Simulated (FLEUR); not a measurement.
Crystal: CaF2 (Fluorite).

```xyz
3
Lattice="0.0000 2.7310 2.7310 2.7310 0.0000 2.7310 2.7310 2.7310 0.0000" Properties=species:S:1:pos:R:3 pbc="T T T"
Ca    0.0000    0.0000    0.0000
F     4.0965    4.0965    4.0965
F     1.3655    1.3655    1.3655
```

* Program: FLEUR MaX-R8.1 (later development tree)
* Task: single point
* Functional: PBEsol
* Potentials or basis: all-electron
* Basis: FLAPW
* Kmax: 4.32 1/bohr
* k mesh: 8 × 8 × 8
* Occupations: fermi-dirac, width 0.05 eV
* Spin: no spin polarisation
* Gmax: 13.4 1/bohr
* Muffin-tin radii: Ca 2.27, F 1.74 bohr
* lmax: Ca 9, F 8
* lnonsphr: Ca 9, F 8
* Local orbitals a species: Ca 5, F 3
* Max iterations: 60
* Mixing factor: 0.05
* Mixer: Anderson
* Mixer history: 15

On this cell: largest force zero by symmetry; band gap on the k mesh 7.10 eV, indirect (least direct gap 7.36 eV).

The same run follows on a disturbed copy (atoms moved at random, drawn with an rms of 0.05 Å):

```
CELL_PARAMETERS angstrom
0.00000 2.73100 2.73100
2.73100 0.00000 2.73100
2.73100 2.73100 0.00000
ATOMIC_POSITIONS crystal
Ca 0.01836 0.99261 0.98939
F 0.74299 0.75433 0.75807
F 0.25247 0.23975 0.24184
```

Question: What changes?

Answer: The energy moves by +7.2 meV/atom; largest force 0.373 eV/Å; band gap on the k mesh 7.08 eV, indirect (least direct gap 7.33 eV).

Forces on the atoms (eV/Å):
```
Ca   0.155 -0.137 -0.189
F   -0.368  0.020  0.056
F    0.213  0.116  0.134
```

A k mesh can miss the band edges.

Run times: of two timed runs behind this (PBEsol single point; inputs of 3 atoms), the shorter took 17 s of wall time and the longer 6.5 min, on 4 MPI ranks of Arm Neoverse V1. Launch command: `inpgen -f crystal.txt -profile fastHighL; mpirun -n 4 fleur_MPI -pe_per_kpt 1`. The hosts were shared, so the times are rough.
